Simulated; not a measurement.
**CdAg3: relaxation of cell and atoms**

All numbers below come from DFT, PBE, all-electron LAPW, scalar-relativistic.

Command: `dft run input.yaml --threads 1 --pin off --max-ram 3072MiB --backend cpu --events-out ev --progress --plain --runs-dir out` The run took 4.1 min on 1 thread of Intel(R) Xeon(R) Processor @ 2.50GHz (Skylake/Cascade Lake), with other jobs on the host, peak memory 0.56 GiB.

```yaml
crystal:
  lattice:
    - [4.15941889, 0.0, 0.0]
    - [0.0, 4.15941889, 0.0]
    - [0.0, 0.0, 4.15941889]
  atoms:
    - { symbol: Cd, position: [0.0, 0.0, 0.0] }
    - { symbol: Ag, position: [0.0, 0.5, 0.5] }
    - { symbol: Ag, position: [0.5, 0.0, 0.5] }
    - { symbol: Ag, position: [0.5, 0.5, 0.0] }
kpoints:
  mp_grid: { grid: [8, 8, 8] }
scf:
  occupations: { method: fermi_dirac, width: 0.05 }
hamiltonian:
  xc: pbe
  pseudopotentials: { kind: all_electron, lapw: { basis_error: 0.001 } }
output:
  forces: true
  stress: true
relax:
  f_tol: 0.005
  max_steps: 80
  cell: {}
```

Structure from Materials Project entry mp-1183627 (possibly hypothetical).

Each frame lists the cell vectors (Å), then Cartesian positions (Å); symmetry keeps all forces zero. Free energies count from the first step, -586204.5404 eV.

The walk took 5 evaluations in all; steps that aren't listed are left out.

Step 1: E = 0.0 meV, P = 2.78 GPa

```
cell 4.1594 0.0000 0.0000 0.0000 4.1594 0.0000 0.0000 0.0000 4.1594
Cd    0.0000    0.0000    0.0000
Ag    0.0000    2.0797    2.0797
Ag    2.0797    0.0000    2.0797
Ag    2.0797    2.0797    0.0000
```

Step 2: E = -0.7 meV, P = -2.37 GPa

```
cell 4.2456 0.0000 0.0000 0.0000 4.2456 0.0000 0.0000 0.0000 4.2456
Cd    0.0000    0.0000    0.0000
Ag    0.0000    2.1228    2.1228
Ag    2.1228    0.0000    2.1228
Ag    2.1228    2.1228    0.0000
```

Step 3: E = -18.5 meV, P = -0.19 GPa

```
cell 4.2051 0.0000 0.0000 0.0000 4.2051 0.0000 0.0000 0.0000 4.2051
Cd    0.0000    0.0000    0.0000
Ag    0.0000    2.1025    2.1025
Ag    2.1025    0.0000    2.1025
Ag    2.1025    2.1025    0.0000
```

How does the relaxation end?

It converges, with a = 4.202 Å, b = 4.202 Å, c = 4.202 Å, α = 90.00°, β = 90.00°, γ = 90.00° (conventional cell, space group Pm-3m). The last solve (on a basis chosen afresh for the final cell, so its energy is not quite comparable) gives E = -18.6 meV, P = 0.00 GPa:
```
cell 4.2019 0.0000 0.0000 0.0000 4.2019 0.0000 0.0000 0.0000 4.2019
Cd    0.0000    0.0000    0.0000
Ag    0.0000    2.1010    2.1010
Ag    2.1010    0.0000    2.1010
Ag    2.1010    2.1010    0.0000
```
